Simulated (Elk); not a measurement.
Files that Elk wrote for FeS, in atomic units. Computed with DFT, PBE, all-electron APW+lo, Dirac cores, scalar-relativistic bands (Elk 11.2.3 with local patches).

```xyz
4
Lattice="3.4300 0.0000 0.0000 -1.7150 2.9705 0.0000 0.0000 0.0000 5.7900" Properties=species:S:1:pos:R:3 pbc="T T T"
Fe    0.0000    0.0000    0.0000
Fe    0.0000    0.0000    2.8950
S     0.0000    1.9803    1.4475
S     1.7150    0.9902    4.3425
```

The cell comes from COD entry 1011180, which wasn't checked; take it as a given geometry. It is an old determination, and later ones may differ.

The runs use a Γ-centred 11×11×6 k mesh, Fermi–Dirac smearing of 0.0816 eV, R·Kmax = 8 on the mean sphere radius, lmax = 10, spin-polarised from start moments Fe1 up, Fe2 up, ending with a cell moment of 5.58 μB; Elk's stock basis has no local orbital for empty d or f shells, so empty levels can lie too high; no run of a second program bears this one out, and levels, gaps and moments can depend on Elk's basis and start.

LINENGY.OUT

```
Species : 1 (Fe), atom : 1
 APW functions :
  l = 0, energy derivative = 0 :   0.1500000000    
  l = 1, energy derivative = 0 :   0.1500000000    
  l = 2, energy derivative = 0 :   0.1500000000    
  l = 3, energy derivative = 0 :   0.1500000000    
  l = 4, energy derivative = 0 :   0.1500000000    
  l = 5, energy derivative = 0 :   0.1500000000    
  l = 6, energy derivative = 0 :   0.1500000000    
  l = 7, energy derivative = 0 :   0.1500000000    
  l = 8, energy derivative = 0 :   0.1500000000    
  l = 9, energy derivative = 0 :   0.1500000000    
  l = 10, energy derivative = 0 :   0.1500000000    
 local-orbital functions :
  l.o. = 1, l = 0, energy derivative = 0 :   0.1500000000    
  l.o. = 1, l = 0, energy derivative = 1 :   0.1500000000    
  l.o. = 2, l = 1, energy derivative = 0 :   0.1500000000    
  l.o. = 2, l = 1, energy derivative = 1 :   0.1500000000    
  l.o. = 3, l = 2, energy derivative = 0 :   0.1500000000    
  l.o. = 3, l = 2, energy derivative = 1 :   0.1500000000    
  l.o. = 4, l = 0, energy derivative = 0 :   0.1500000000    
  l.o. = 4, l = 0, energy derivative = 0 :   -2.901475346    
  l.o. = 5, l = 1, energy derivative = 0 :   0.1500000000    
  l.o. = 5, l = 1, energy derivative = 0 :   -1.655087509    
  l.o. = 6, l = 2, energy derivative = 0 :   0.1500000000    
  l.o. = 6, l = 2, energy derivative = 0 :   0.2941380808    
  l.o. = 7, l = 2, energy derivative = 0 :   0.1500000000    
  l.o. = 7, l = 2, energy derivative = 1 :   0.1500000000    
  l.o. = 7, l = 2, energy derivative = 2 :   0.1500000000    
Species : 1 (Fe), atom : 2
 APW functions :
  l = 0, energy derivative = 0 :   0.1500000000    
  l = 1, energy derivative = 0 :   0.1500000000    
  l = 2, energy derivative = 0 :   0.1500000000    
  l = 3, energy derivative = 0 :   0.1500000000    
  l = 4, energy derivative = 0 :   0.1500000000    
  l = 5, energy derivative = 0 :   0.1500000000    
  l = 6, energy derivative = 0 :   0.1500000000    
  l = 7, energy derivative = 0 :   0.1500000000    
  l = 8, energy derivative = 0 :   0.1500000000    
  l = 9, energy derivative = 0 :   0.1500000000    
  l = 10, energy derivative = 0 :   0.1500000000    
 local-orbital functions :
  l.o. = 1, l = 0, energy derivative = 0 :   0.1500000000    
  l.o. = 1, l = 0, energy derivative = 1 :   0.1500000000    
  l.o. = 2, l = 1, energy derivative = 0 :   0.1500000000    
  l.o. = 2, l = 1, energy derivative = 1 :   0.1500000000    
  l.o. = 3, l = 2, energy derivative = 0 :   0.1500000000    
  l.o. = 3, l = 2, energy derivative = 1 :   0.1500000000    
  l.o. = 4, l = 0, energy derivative = 0 :   0.1500000000    
  l.o. = 4, l = 0, energy derivative = 0 :   -2.901475346    
  l.o. = 5, l = 1, energy derivative = 0 :   0.1500000000    
  l.o. = 5, l = 1, energy derivative = 0 :   -1.655087509    
  l.o. = 6, l = 2, energy derivative = 0 :   0.1500000000    
  l.o. = 6, l = 2, energy derivative = 0 :   0.2941380808    
  l.o. = 7, l = 2, energy derivative = 0 :   0.1500000000    
  l.o. = 7, l = 2, energy derivative = 1 :   0.1500000000    
  l.o. = 7, l = 2, energy derivative = 2 :   0.1500000000    
Species : 2 (S), atom : 1
 APW functions :
  l = 0, energy derivative = 0 :   0.1500000000    
  l = 1, energy derivative = 0 :   0.1500000000    
  l = 2, energy derivative = 0 :   0.1500000000    
  l = 3, energy derivative = 0 :   0.1500000000    
  l = 4, energy derivative = 0 :   0.1500000000    
  l = 5, energy derivative = 0 :   0.1500000000    
  l = 6, energy derivative = 0 :   0.1500000000    
  l = 7, energy derivative = 0 :   0.1500000000    
  l = 8, energy derivative = 0 :   0.1500000000    
  l = 9, energy derivative = 0 :   0.1500000000    
  l = 10, energy derivative = 0 :   0.1500000000    
 local-orbital functions :
  l.o. = 1, l = 0, energy derivative = 0 :   0.1500000000    
  l.o. = 1, l = 0, energy derivative = 1 :   0.1500000000    
  l.o. = 2, l = 1, energy derivative = 0 :   0.1500000000    
  l.o. = 2, l = 1, energy derivative = 1 :   0.1500000000    
  l.o. = 3, l = 0, energy derivative = 0 :   0.1500000000    
  l.o. = 3, l = 0, energy derivative = 0 :   0.1080144400    
Species : 2 (S), atom : 2
 APW functions :
  l = 0, energy derivative = 0 :   0.1500000000    
  l = 1, energy derivative = 0 :   0.1500000000    
  l = 2, energy derivative = 0 :   0.1500000000    
  l = 3, energy derivative = 0 :   0.1500000000    
  l = 4, energy derivative = 0 :   0.1500000000    
  l = 5, energy derivative = 0 :   0.1500000000    
  l = 6, energy derivative = 0 :   0.1500000000    
  l = 7, energy derivative = 0 :   0.1500000000    
  l = 8, energy derivative = 0 :   0.1500000000    
  l = 9, energy derivative = 0 :   0.1500000000    
  l = 10, energy derivative = 0 :   0.1500000000    
 local-orbital functions :
  l.o. = 1, l = 0, energy derivative = 0 :   0.1500000000    
  l.o. = 1, l = 0, energy derivative = 1 :   0.1500000000    
  l.o. = 2, l = 1, energy derivative = 0 :   0.1500000000    
  l.o. = 2, l = 1, energy derivative = 1 :   0.1500000000    
  l.o. = 3, l = 0, energy derivative = 0 :   0.1500000000    
  l.o. = 3, l = 0, energy derivative = 0 :   0.1080144400
```

LSJ.OUT

```
Expectation values are computed only over the muffin-tin
Species : 1 (Fe)
 atom : 1
  L :   0.1957047759E-16  0.2887785691E-17  0.5569843022E-15
  S :    0.000000000       0.000000000       1.316348558    
  J :   0.1957047759E-16  0.2887785691E-17   1.316348558    
 atom : 2
  L :   0.1228613456E-16  0.1550463791E-16 -0.1111215218E-14
  S :    0.000000000       0.000000000       1.316348558    
  J :   0.1228613456E-16  0.1550463791E-16   1.316348558    
Species : 2 (S)
 atom : 1
  L :  -0.7018613050E-19 -0.1701175952E-19 -0.3524715852E-17
  S :    0.000000000       0.000000000      0.4198395899E-01
  J :  -0.7018613050E-19 -0.1701175952E-19  0.4198395899E-01
 atom : 2
  L :  -0.7018613050E-19 -0.1701175952E-19 -0.3515186731E-17
  S :    0.000000000       0.000000000      0.4198395899E-01
  J :  -0.7018613050E-19 -0.1701175952E-19  0.4198395899E-01
```

EFG.OUT

```
(electric field gradient tensor is in Cartesian coordinates)
Species :    1 (Fe), atom :    1
 EFG tensor :
 -0.3194183815E-01  0.3117084499E-10 -0.2610807827E-10
  0.3117084499E-10 -0.3194183812E-01  0.1650116259E-10
 -0.2610807827E-10  0.1650116259E-10  0.6388367627E-01
 trace :   0.2636779683E-15
 eigenvalues :
 -0.3194183817E-01 -0.3194183810E-01  0.6388367627E-01
Species :    1 (Fe), atom :    2
 EFG tensor :
 -0.3194183815E-01  0.3171817010E-10  0.2616246034E-10
  0.3171817010E-10 -0.3194183812E-01 -0.1659537270E-10
  0.2616246034E-10 -0.1659537270E-10  0.6388367627E-01
 trace :   0.4857225733E-15
 eigenvalues :
 -0.3194183817E-01 -0.3194183810E-01  0.6388367627E-01
Species :    2 (S), atom :    1
 EFG tensor :
  0.3421013522E-03  0.9900477046E-11  0.3624335482E-16
  0.9900477046E-11  0.3421013673E-03 -0.1664012503E-15
  0.3624335482E-16 -0.1664012503E-15 -0.6842027195E-03
 trace :  -0.8131516294E-17
 eigenvalues :
 -0.6842027195E-03  0.3421013473E-03  0.3421013722E-03
Species :    2 (S), atom :    2
 EFG tensor :
  0.3421013522E-03  0.9900368281E-11  0.5404166168E-16
  0.9900368281E-11  0.3421013673E-03 -0.1748337080E-15
  0.5404166168E-16 -0.1748337080E-15 -0.6842027195E-03
 trace :   0.8673617380E-18
 eigenvalues :
 -0.6842027195E-03  0.3421013473E-03  0.3421013722E-03
```

(1) Convert the first atom's largest eigenvalue in EFG.OUT to Vzz in SI units.

Answers

(1) Elk prints second derivatives of an electron's potential energy, so Vzz = −(0.0639) × 9.7174×10²¹ V/m² = -0.62×10²¹ V/m².

Cost: the Elk run behind this (4 atoms in its input) took 10 min of wall time on one thread of Arm Neoverse V2. Command: `OMP_NUM_THREADS=1 elk`. The host was shared with other jobs.
